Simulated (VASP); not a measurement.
Crystal: HfPd.

```xyz
2
Lattice="3.3310 0.0000 0.0000 0.0000 3.3310 0.0000 0.0000 0.0000 3.3310" Properties=species:S:1:pos:R:3 pbc="T T T"
Hf    0.0000    0.0000    0.0000
Pd    1.6655    1.6655    1.6655
```

The cell comes from a database or a generator and needn't be the stable form of this composition.

* Program: VASP 6.6.1
* Task: relaxation of cell and atoms
* Functional: PBE
* Dispersion: D3(BJ)
* Potentials or basis: VASP PAW PBE potentials, release 64 (Hf_pv, Pd)
* Cutoff: 600 eV
* k mesh: 12 × 12 × 12
* Occupations: gaussian, width 0.1 eV
* Spin: no spin polarisation

At the start: pressure -5.9 GPa; volume 18.48 Å³/atom.

Problem. How do energy, volume and symmetry change on relaxing?

Solution. Over 4 steps the energy falls by 13.6 meV/atom and the volume is 17.76 Å³/atom (-3.9 %); space group Pm-3m (No. 221, to 0.05 Å).

The path:
```csv
step,energy change (eV),largest force (eV/Å),pressure (GPa),volume (Å³)
1,0.0000,0.0000,-5.87,36.96
2,0.0409,0.0000,11.13,33.45
3,-0.0272,0.0000,-0.07,35.55
4,-0.0272,0.0000,0.04,35.52
```

Final structure:
```
Hf Pd
1.0
     3.28718    0.00000    0.00000
     0.00000    3.28718    0.00000
     0.00000    0.00000    3.28718
Hf Pd
1 1
Direct
  0.00000 0.00000 0.00000
  0.50000 0.50000 0.50000
```

Caveat: pairwise dispersion overbinds metals, which lowers pressure and volume.

The PBE+D3(BJ) cell relaxation behind this (2 atoms in its input) needed 46 s of wall time on one MPI rank of Intel Xeon 6975P-C (Granite Rapids). Launch command: `mpirun -np 1 vasp_std > vasp.out`. The host was shared with other jobs, which can slow a run.
